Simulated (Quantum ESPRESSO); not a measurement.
## CdCl2 under changes of volume

One of the cells (24.903 Å³/atom); the others are scaled copies at fixed shape and fractional positions:

```
CELL_PARAMETERS angstrom
1.92500 1.11140 5.82000
-1.92500 1.11140 5.82000
0.00000 -2.22280 5.82000
ATOMIC_POSITIONS crystal
Cd 0.00000 0.00000 0.00000
Cl 0.75000 0.75000 0.75000
Cl 0.25000 0.25000 0.25000
```

* Program: Quantum ESPRESSO 7.5
* Functional: PBEsol
* Potentials or basis: GBRV 1.5 PBEsol
* Cutoff: 612 eV
* Density cutoff: 4898 eV
* k mesh: 8 × 8 × 8
* Occupations: fermi-dirac, width 0.05 eV
* Spin: no spin polarisation

```tsv
volume (Å³/atom)	energy over the lowest point (meV/atom)	pressure (GPa)	gap on the mesh (eV)
23.409	6.56	2.3	3.47
23.907	1.41	1.0	3.40
24.405	0.00	-0.1	3.32
24.903	1.90	-1.1	3.25
25.401	6.75	-2.0	3.18
25.899	?	?	?
26.397	23.97	-3.5	3.05
```

What does the run at 25.899 Å³/atom give?

Energy over the lowest point 14.20 meV/atom; pressure -2.8 GPa; gap on the mesh 3.12 eV.

Worked out: A Birch-Murnaghan fit of order 3 (a polynomial in V^(-2/3)) to the other rows has its minimum at 24.36 Å³/atom with B0 = V·E''(V) = 53 GPa and B' = 4.9 at fixed shape and positions, which overstates the stiffness. It gives 14.20 meV/atom at 25.899 Å³/atom, against the run's 14.20, and -dE/dV = -2.8 GPa, against -2.8. A straight line through the other rows of the gap, of slope -3.52 eV per unit of ln V, gives 3.11 eV, against the run's 3.12.

Energies are extrapolated to zero smearing.

A mesh can miss the band edges. Spin-orbit coupling on Cd is left out.

Cost: 7 timed runs behind this (PBEsol single point; inputs of 3 atoms) took 67 to 88 s of wall time each (median 86 s), on 2 MPI ranks of Arm Neoverse V1. Launch command: `OMP_NUM_THREADS=1 mpirun -n 2 pw.x -nk 2 -in pw.in > pw.out`. The hosts were shared, so the times are rough.
